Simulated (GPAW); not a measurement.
# LuAs (Fm-3m) in GPAW: further runs, part 2 of 2

GPAW 26.7.0. The steps go on from the part before.

### Step 3. One-shot levels on a semilocal density, LDA

File run.py:

```python
import numpy as np
from ase.dft.bandgap import bandgap
from ase.io import read, write
from ase.units import GPa
from gpaw import GPAW, PW
from gpaw.hybrids import NonSelfConsistentHybridXCCalculator
from gpaw.hybrids.energy import non_self_consistent_energy

atoms = read('POSCAR')

calc = GPAW(mode=PW(600),
            xc='LDA',
            kpts={'size': (5, 5, 5), 'gamma': True},
            occupations={'name': 'fermi-dirac', 'width': 0.05},
            nbands=31,
            convergence={'density': 1e-05, 'energy': 1e-05, 'bands': 27, 'eigenstates': 1e-07},
            maxiter=150,
            txt='gpaw.txt')
atoms.calc = calc
energy = atoms.get_potential_energy()
forces = atoms.get_forces()
stress = atoms.get_stress()
calc.write('gs.gpw')
write('result.traj', atoms)
print(f'Energy: {energy:.6f} eV')
print('Forces (eV/A):')
print(forces.round(4))
print('Stress (GPa):', (stress / GPa).round(3))
print('Fermi level:', round(calc.get_fermi_level(), 4), 'eV')
print(f'Gap: {bandgap(calc)[0]:.4f} eV, direct: {bandgap(calc, direct=True)[0]:.4f} eV')

for xc in ['HSE06', 'YS-PBE0', 'PBE0']:
    e = non_self_consistent_energy(calc, xc).sum()
    print(f'{xc} energy on these orbitals: {e:.6f} eV')
    nsc = NonSelfConsistentHybridXCCalculator.from_dft_calculation(
        calc.dft, xc, log=f'levels-{xc}.txt')
    dft_skn, hyb_skn = nsc.calculate(calc.dft.ibzwfs, 0, 27)
    np.savetxt(f'levels-{xc}.dat', hyb_skn.reshape((-1, hyb_skn.shape[-1])), fmt='%.4f')
```

File POSCAR:

```
LuAs
1.0
    0.0000000000      2.8381907470      2.8381907470
    2.8381907470      0.0000000000      2.8381907470
    2.8381907470      2.8381907470      0.0000000000
Lu As
1 1
Direct
    0.5000000000      0.5000000000      0.5000000000
    0.0000000000      0.0000000000      0.0000000000
```

Potentials or basis: the program's PAW data sets (release 1.2.1) made for this functional, pw.

Command:

```bash
OMP_NUM_THREADS=1 python run.py
```

gpaw.txt:

```text
__  _  _
 | _ |_)|_||  |
 |__||  | ||/\| - 26.7.0

Input parameters:
  mode=PW(ecut=600.0),
  convergence={'density': 1e-05, 'energy': 1e-05, 'bands': 27, 'eigenstates': 1e-07},
  kpts=MonkhorstPack(size=(5, 5, 5), gamma=True),
  maxiter=150,
  nbands=31,
  occupations=Occupations(name='fermi-dirac', width=0.05),
  xc=XC(name='LDA')

Diagonalizing LCAO Hamiltonian
Converting LCAO to pw mode

                Lu

       As

Atoms  # Å, Bohr magnetons
|   | symbol |        x |        y |        z |    initial magnetic moments |
|---|--------|----------|----------|----------|-----------------------------|
| 0 |     Lu | 2.838191 | 2.838191 | 2.838191 | ( 0.0000,  0.0000,  0.0000) |
| 1 |     As | 0.000000 | 0.000000 | 0.000000 | ( 0.0000,  0.0000,  0.0000) |

Unit cell  # Å
| periodic |        x |        y |        z |  lengths |    angles |
|----------|----------|----------|----------|----------|-----------|
|      yes | 0.000000 | 2.838191 | 2.838191 | 4.013808 | 60.000000 |
|      yes | 2.838191 | 0.000000 | 2.838191 | 4.013808 | 60.000000 |
|      yes | 2.838191 | 2.838191 | 0.000000 | 4.013808 | 60.000000 |

Number of symmetries: 48
Symmetry operations  # r_c * U_cc + t_c -> r_c
|    | kind |            matrix            |
|----|------|------------------------------|
|  0 |  σ   |  1, 0, 0,  1, 0,-1,  1,-1, 0 |
|  1 |  C2  |  1, 0, 0,  1,-1, 0,  1, 0,-1 |
|  2 |  E   |  1, 0, 0,  0, 1, 0,  0, 0, 1 |
|  3 |  σ   |  1, 0, 0,  0, 0, 1,  0, 1, 0 |
|  4 |  C4  |  1, 0,-1,  1, 0, 0,  1,-1, 0 |
|  5 |  S6  |  1, 0,-1,  1,-1, 0,  1, 0, 0 |
|  6 |  σ   |  1, 0,-1,  0, 1,-1,  0, 0,-1 |
|  7 |  C3  |  1, 0,-1,  0, 0,-1,  0, 1,-1 |
|  8 |  S6  |  1,-1, 0,  1, 0, 0,  1, 0,-1 |
|  9 |  C4  |  1,-1, 0,  1, 0,-1,  1, 0, 0 |
| 10 |  C3  |  1,-1, 0,  0,-1, 1,  0,-1, 0 |
| 11 |  σ   |  1,-1, 0,  0,-1, 0,  0,-1, 1 |
| 12 |  σ   |  0, 1, 0,  1, 0, 0,  0, 0, 1 |
| 13 |  C4  |  0, 1, 0,  0, 1,-1, -1, 1, 0 |
| 14 |  C3  |  0, 1, 0,  0, 0, 1,  1, 0, 0 |
| 15 |  S6  |  0, 1, 0, -1, 1, 0,  0, 1,-1 |
| 16 |  C2  |  0, 1,-1,  1, 0,-1,  0, 0,-1 |
| 17 |  σ   |  0, 1,-1,  0, 1, 0, -1, 1, 0 |
| 18 |  S4  |  0, 1,-1,  0, 0,-1,  1, 0,-1 |
| 19 |  C4  |  0, 1,-1, -1, 1, 0,  0, 1, 0 |
| 20 |  C3  |  0, 0, 1,  1, 0, 0,  0, 1, 0 |
| 21 |  σ   |  0, 0, 1,  0, 1, 0,  1, 0, 0 |
| 22 |  S6  |  0, 0, 1,  0,-1, 1, -1, 0, 1 |
| 23 |  C4  |  0, 0, 1, -1, 0, 1,  0,-1, 1 |
| 24 |  S4  |  0, 0,-1,  1, 0,-1,  0, 1,-1 |
| 25 |  C3  |  0, 0,-1,  0, 1,-1,  1, 0,-1 |
| 26 |  C2  |  0, 0,-1,  0,-1, 0, -1, 0, 0 |
| 27 |  S6  |  0, 0,-1, -1, 0, 0,  0,-1, 0 |
| 28 |  S4  |  0,-1, 1,  1,-1, 0,  0,-1, 0 |
| 29 |  C4  |  0,-1, 1,  0, 0, 1, -1, 0, 1 |
| 30 |  C2  |  0,-1, 1,  0,-1, 0,  1,-1, 0 |
| 31 |  σ   |  0,-1, 1, -1, 0, 1,  0, 0, 1 |
| 32 |  C3  |  0,-1, 0,  1,-1, 0,  0,-1, 1 |
| 33 |  S6  |  0,-1, 0,  0, 0,-1, -1, 0, 0 |
| 34 |  S4  |  0,-1, 0,  0,-1, 1,  1,-1, 0 |
| 35 |  C2  |  0,-1, 0, -1, 0, 0,  0, 0,-1 |
| 36 |  C2  | -1, 1, 0,  0, 1, 0,  0, 1,-1 |
| 37 |  S6  | -1, 1, 0,  0, 1,-1,  0, 1, 0 |
| 38 |  S4  | -1, 1, 0, -1, 0, 1, -1, 0, 0 |
| 39 |  C3  | -1, 1, 0, -1, 0, 0, -1, 0, 1 |
| 40 |  S6  | -1, 0, 1,  0, 0, 1,  0,-1, 1 |
| 41 |  C2  | -1, 0, 1,  0,-1, 1,  0, 0, 1 |
| 42 |  C3  | -1, 0, 1, -1, 1, 0, -1, 0, 0 |
| 43 |  S4  | -1, 0, 1, -1, 0, 0, -1, 1, 0 |
| 44 |  C2  | -1, 0, 0,  0, 0,-1,  0,-1, 0 |
| 45 |  i   | -1, 0, 0,  0,-1, 0,  0, 0,-1 |
| 46 |  σ   | -1, 0, 0, -1, 1, 0, -1, 0, 1 |
| 47 |  C2  | -1, 0, 0, -1, 0, 1, -1, 1, 0 |

BZ-sampling:
  Number of BZ points: 125
  Number of IBZ points: 10

  Monkhorst-Pack size: [5, 5, 5]
  Monkhorst-Pack shift: [0, 0, 0]

K-points  # in reciprocal-cell coordinates
|   |                                coordinates |     weight |
|---|--------------------------------------------|------------|
| 0 | (  0.00000000,   0.00000000,   0.00000000) | 0.00800000 |
| 1 | (  0.20000000,   0.20000000,   0.00000000) | 0.04800000 |
| 2 | (  0.20000000,   0.20000000,   0.20000000) | 0.06400000 |
| 3 | (  0.40000000,   0.20000000,  -0.20000000) | 0.19200000 |
| 4 | (  0.40000000,   0.20000000,   0.20000000) | 0.09600000 |
| 5 | (  0.40000000,   0.40000000,  -0.40000000) | 0.19200000 |
| 6 | (  0.40000000,   0.40000000,  -0.20000000) | 0.09600000 |
| 7 | (  0.40000000,   0.40000000,   0.00000000) | 0.04800000 |
| 8 | (  0.40000000,   0.40000000,   0.20000000) | 0.19200000 |
| 9 | (  0.40000000,   0.40000000,   0.40000000) | 0.06400000 |

Plane wave coefficients: 1538
Cutoff: 600.0 eV

Spin-components: 1 (collinear spins)
Bands:           31
Projectors:      13
Spin-degeneracy: 2
Datatype:        complex128

Parallelization:
  kpt:    1
  domain: 1
  band:   1

Density:
  Valence electrons: 30.0
  Components: 1
  Grid points: [24 24 24]
  Charge: 0.0  # |e|

Potential:
  Grid points: [24 24 24]

species:
  Lu:
    name:    Lutetium
    Z:       71.0
    valence: 25
    core:    46
    charge:  0.0  # [|e|]
    compensation charges:
      type: gauss
      rc: 0.35  # [Å]
      lmax: 2
    cutoffs:
      filter: 1.17  # [Å]
      core: 1.59  # [Å]
    projectors
    | kind |    occ | energy [eV] | rcut [Å] |
    |------|--------|-------------|----------|
    |   5s |  2.000 |     -61.195 |    1.164 |
    |   6s |  2.000 |      -4.801 |    1.164 |
    |   5p |  6.000 |     -31.786 |    1.164 |
    |   6p |  0.000 |      -1.396 |    1.164 |
    |   5d |  1.000 |      -1.916 |    1.164 |
    |   4f | 14.000 |      -9.801 |    1.164 |
    |    d |        |      25.296 |    1.164 |
    |    f |        |      17.411 |    1.164 |

    Using partial waves for Lu as LCAO basis

  As:
    name:    Arsenic
    Z:       33.0
    valence: 5
    core:    28
    charge:  0.0  # [|e|]
    compensation charges:
      type: gauss
      rc: 0.33  # [Å]
      lmax: 2
    cutoffs:
      filter: 1.87  # [Å]
      core: 2.96  # [Å]
    projectors
    | kind |    occ | energy [eV] | rcut [Å] |
    |------|--------|-------------|----------|
    |   4s |  2.000 |     -14.691 |    1.058 |
    |   4p |  3.000 |      -5.342 |    1.058 |
    |    s |        |      12.520 |    1.058 |
    |    p |        |      21.869 |    1.058 |
    |    d |        |       0.000 |    1.058 |

    Using partial waves for As as LCAO basis

Reference energy: -457467.066898  # eV

eigensolver:
  PPCG
  Converge bands: 27
  niter=2

density mixing:
  MSR1-Mixer
  Pratt-step length: 0.05
  Maximum mixing coefficient: 0.75
  Old densities: 10
  SVD Regularization: 0.005
  Good broyden scale: 1.0
  Trust region scale: 1.0
  Backstep threshold: 4.0
  History deletion threshold: 6.0
  Fourier metric: weight=20.0, sigma=0.015

occupation numbers:
  Fermi-Dirac:
    width: 0.0500  # eV

poisson solver:
  ecut: 4800.0  # eV

xc functional:
  name: None

convergence criteria:
- Maximum integral of absolute [dens]ity change: 1e-05 electrons / valence electron
- Maximum [total energy] change in last 3 cyles: 1e-05 eV / valence electron
- Maximum integral of absolute [eigenst]ate change: 1e-07 eV^2 / valence electron
maximum number of iterations: 150

SCF iterations
|iter     | |      energy | eigst |  dens |
|---------|-|-------------|-------|-------|
|iter:   1| |  -13.394988 | +1.91 |       |
|iter:   2| |  -13.282646 | +0.01 | -1.33 |
|iter:   3| |  -12.939423 | -1.19 | -1.37 |
|iter:   4| |  -12.938594 | -3.44 | -1.92 |
|iter:   5| |  -12.938782 | -3.52 | -2.27 |
|iter:   6| |  -12.938757c| -5.15 | -3.39 |
|iter:   7| |  -12.938753c| -6.74 | -3.82 |
|iter:   8| |  -12.938754c| -7.06c| -4.36 |
|iter:   9| |  -12.938754c| -7.72c| -4.89 |
|iter:  10| |  -12.938754c| -8.89c| -5.64c|

Converged in 10 steps
Energy contributions relative to reference atoms: (reference = -457467.066898)

Energy contributions:
  Kinetic:          13.029327
  Coulomb:         -12.103829
  Zero:             -0.151561
  External:          0.000000
  Xc:              -13.709621
  Entropy:          -0.006142
  Spinorbit:         0.000000
  ----------------------------
  Free energy:     -12.941825
  Extrapolated:    -12.938754

dipole moment: (-18.855363, -18.855363, -18.855363)  # |e|*Ang

Fermi level: 7.569
Eigenvalues  # (at kpt = [0.000, 0.000, 0.000])
| band index |      eig [eV] | occ [0-2] |
|------------|---------------|-----------|
|          0 |       -48.194 |     2.000 |
|        ... |               |           |
|          4 |        -3.660 |     2.000 |
|          5 |         3.056 |     2.000 |
|          6 |         3.056 |     2.000 |
|          7 |         3.056 |     2.000 |
|          8 |         3.086 |     2.000 |
|          9 |         3.135 |     2.000 |
[... 8 lines left out ...]
|         18 |        10.312 |     0.000 |
|         19 |        10.312 |     0.000 |
|        ... |               |           |
|         30 |        28.143 |     0.000 |

No gap
No difference between direct/indirect transitions

Forces  # eV/Ang
|        x |       y |        z |
|----------|---------|----------|
|  0.00000 | 0.00000 | -0.00000 |  # Lu   0
| -0.00000 | 0.00000 |  0.00000 |  # As   1

Stress tensor  # eV/Ang^3
|        x |         y |         z |
|----------|-----------|-----------|
| 0.033598 |  0.000000 |  0.000000 |
| 0.000000 |  0.033598 | -0.000000 |
| 0.000000 | -0.000000 |  0.033598 |

# Writing to gs.gpw (mode='')
```

Results:

```yaml
Free_energy: -12.9418 eV
Pressure: -5.4 GPa
Band_gap_on_the_k_mesh: none (metal or under the smearing width)
```

Caveat: the k mesh is coarse (spacing up to 0.38 Å⁻¹), so the values aren't converged; the cutoff is short for stress and forces, so pressures can be off by a GPa or more; one-centre terms of the f shell are cut off; one-shot exact exchange on a metal's smeared states is rough. The run has no spin-orbit coupling, so splittings on Lu are missing.

### Step 4. Band structure, MS2, spin-orbit coupling, no magnetisation

File run.py:

```python
import numpy as np
from ase.dft.bandgap import bandgap
from ase.io import read, write
from ase.units import GPa
from gpaw import GPAW, PW
from gpaw.spinorbit import soc_eigenstates

atoms = read('LuAs.cif')

calc = GPAW(mode=PW(800),
            xc='MGGA_X_MS2+GGA_C_REGTPSS',
            kpts={'size': (7, 7, 7), 'gamma': True},
            occupations={'name': 'fermi-dirac', 'width': 0.05},
            nbands=29,
            convergence={'density': 1e-05, 'energy': 1e-05},
            maxiter=150,
            txt='gpaw.txt')
atoms.calc = calc
energy = atoms.get_potential_energy()
forces = atoms.get_forces()
stress = atoms.get_stress()
calc.write('gs.gpw')
write('result.traj', atoms)
print(f'Energy: {energy:.6f} eV')
print('Forces (eV/A):')
print(forces.round(4))
print('Stress (GPa):', (stress / GPa).round(3))
print('Fermi level:', round(calc.get_fermi_level(), 4), 'eV')
print(f'Gap: {bandgap(calc)[0]:.4f} eV, direct: {bandgap(calc, direct=True)[0]:.4f} eV')

path = atoms.cell.bandpath('GXWKGLUWLK,UX', npoints=80, eps=1e-4)
bs_calc = calc.fixed_density(kpts=path, symmetry='off', nbands=42,
                             convergence={'bands': 'CBM+6.0', 'eigenstates': 1e-6}, txt='bands.txt')
bs = bs_calc.band_structure()
bs.write('bs.json')
print(f'Gap on the path: {bandgap(bs_calc)[0]:.4f} eV')

soc = soc_eigenstates(bs_calc, theta=54.7, phi=45, ignore_xc_potential=True)
np.savetxt('soc_bands.dat', soc.eigenvalues(), fmt='%.4f')
mesh = soc_eigenstates('gs.gpw', theta=54.7, phi=45, ignore_xc_potential=True)
np.savetxt('soc_mesh.dat', mesh.eigenvalues(), fmt='%.4f')
print('Fermi level with spin-orbit coupling:', round(mesh.fermi_level, 4), 'eV')
```

File LuAs.cif:

```cif
data_LuAs
_cell_length_a 4.01380785
_cell_length_b 4.01380785
_cell_length_c 4.01380785
_cell_angle_alpha 60.00000000
_cell_angle_beta 60.00000000
_cell_angle_gamma 60.00000000
_space_group_name_H-M_alt 'P1'
_space_group_name_Hall 'P 1'
_space_group_IT_number 1
loop_
_space_group_symop_operation_xyz
'x,y,z'
loop_
_atom_site_label
_atom_site_type_symbol
_atom_site_symmetry_multiplicity
_atom_site_Wyckoff_symbol
_atom_site_fract_x
_atom_site_fract_y
_atom_site_fract_z
_atom_site_occupancy
Lu1 Lu 1 a 0.5000000000 0.5000000000 0.5000000000 1
As1 As 1 a 0.0000000000 0.0000000000 0.0000000000 1
```

Potentials or basis: GPAW PAW data sets (gpaw-data 1.2.1), pw.

Command:

```bash
OMP_NUM_THREADS=1 python run.py
```

Results (log left out):

* Free energy: 13.8222 eV
* Pressure: -2.2 GPa
* Band gap along the path: none (metal or under the smearing width)

Levels at the corners of the path, in eV from the Fermi level:
| point | band 26 | band 27 | band 28 | band 29 | band 30 | band 31 | band 32 | band 33 | band 34 | band 35 |
| --- | --- | --- | --- | --- | --- | --- | --- | --- | --- | --- |
| Γ | 0.36 | 0.85 | 0.85 | 0.85 | 0.85 | 1.60 | 1.60 | 1.60 | 1.60 | 1.80 |
| X | -3.31 | -1.05 | -1.05 | -0.60 | -0.60 | -0.39 | -0.39 | 3.07 | 3.07 | 3.80 |
| W | -2.90 | -2.72 | -2.72 | -2.59 | -2.59 | 3.13 | 3.13 | 3.26 | 3.26 | 3.59 |
| K | -3.21 | -3.02 | -3.02 | -1.51 | -1.51 | 1.43 | 1.43 | 4.43 | 4.43 | 4.69 |
| Γ | 0.36 | 0.85 | 0.85 | 0.85 | 0.85 | 1.60 | 1.60 | 1.60 | 1.60 | 1.80 |
| L | -3.93 | -2.14 | -2.14 | -2.05 | -2.05 | 3.98 | 3.98 | 4.24 | 4.24 | 4.38 |
| U | -3.21 | -3.02 | -3.02 | -1.51 | -1.51 | 1.43 | 1.43 | 4.43 | 4.43 | 4.69 |
| W | -2.90 | -2.72 | -2.72 | -2.59 | -2.59 | 3.13 | 3.13 | 3.26 | 3.26 | 3.59 |
| L | -3.93 | -2.14 | -2.14 | -2.05 | -2.05 | 3.98 | 3.98 | 4.24 | 4.24 | 4.38 |
| K | -3.21 | -3.02 | -3.02 | -1.51 | -1.51 | 1.43 | 1.43 | 4.43 | 4.43 | 4.69 |
| U | -3.21 | -3.02 | -3.02 | -1.51 | -1.51 | 1.43 | 1.43 | 4.43 | 4.43 | 4.69 |
| X | -3.31 | -1.05 | -1.05 | -0.60 | -0.60 | -0.39 | -0.39 | 3.07 | 3.07 | 3.80 |

Caveat: one-centre terms of the f shell are cut off; spin-orbit coupling was added after a scalar SCF, so levels and gaps hold it while energy, forces, pressure and moments don't; this program's spin-orbit splittings come out too wide for heavy elements; the PAW data sets were made with another functional, which shifts forces and pressure a little.

### Step 5. Summary

```csv
task,level,potentials or basis,spin,k mesh,cutoff (eV),band path,band points,hybrids on these orbitals,spin axis theta (degrees),spin axis phi (degrees),grid spacing,mesh quality,pressure (GPa)
band structure,PBE,"GPAW PAW data sets (gpaw-data 1.2.1), fd",off,7 × 7 × 7,-,"GXWKGLUWLK,UX",100,-,-,-,0.2 Å,not flagged,-
one-shot levels on a semilocal density,LDA,"the program's PAW data sets (release 1.2.1) made for this functional, pw",off,5 × 5 × 5,600,-,-,"["HSE06", "YS-PBE0", "PBE0"]",-,-,-,coarse,-5.4
band structure,MS2,"GPAW PAW data sets (gpaw-data 1.2.1), pw","SOC, no magnetisation",7 × 7 × 7,800,"GXWKGLUWLK,UX",80,-,54.7,45,-,not flagged,-2.2
```

Alike in all rows: cell as given; smearing fermi-dirac 0.05 eV.

Caveats: some runs use coarse meshes; one-centre terms of the f shell are cut off; the real-space grid adds noise to forces (some runs); this data set isn't filtered on real-space grids, so forces and energies are noisy (some runs); spin-orbit coupling is left out, which moves the levels of the heavy elements (some runs); the cutoff is short for stress and forces, so pressures can be off by a GPa or more (some runs); one-shot exact exchange on a metal's smeared states is rough (some runs); spin-orbit coupling was added after a scalar SCF, so levels and gaps hold it while energy, forces, pressure and moments don't (some runs).

Total energies depend on the potentials used, so only differences within one code and one set of settings carry meaning.
